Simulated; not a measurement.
In2Au: equation of state with r2SCAN

In2Au:

```xyz
3
Lattice="0.0000 3.2510 3.2510 3.2510 0.0000 3.2510 3.2510 3.2510 0.0000" Properties=species:S:1:pos:R:3 pbc="T T T"
Au    0.0000    0.0000    0.0000
In    4.8765    4.8765    4.8765
In    1.6255    1.6255    1.6255
```

```
Program             : unnamed code
Task                : equation of state
Functional          : r2SCAN
Potentials or basis : all-electron LAPW, scalar-relativistic
Basis error allowed : 0.002 eV/atom
k mesh              : 7 × 7 × 7
Occupations         : fermi-dirac, width 0.05 eV
Spin                : no spin polarisation
```

```json
{
  "Equilibrium volume": "23.75 Å³/atom",
  "Bulk modulus": "62 GPa",
  "Pressure derivative of the bulk modulus": "7.0 (rough: it moves with the points fitted)"
}
```

Energy against volume, from the lowest point:
| volume (Å³/atom) | energy (meV/atom) |
| --- | --- |
| 21.532 | 51.76 |
| 21.990 | 30.80 |
| 22.448 | 15.88 |
| 22.907 | 6.25 |
| 23.365 | 1.15 |
| 23.823 | 0.00 |
| 24.281 | 2.13 |

All runs of the series together: 72 s on 2 threads of Arm Neoverse V2 (shared host).

The run has no spin-orbit coupling, so splittings on Au are missing. Zero-point motion and thermal expansion aren't in these numbers.
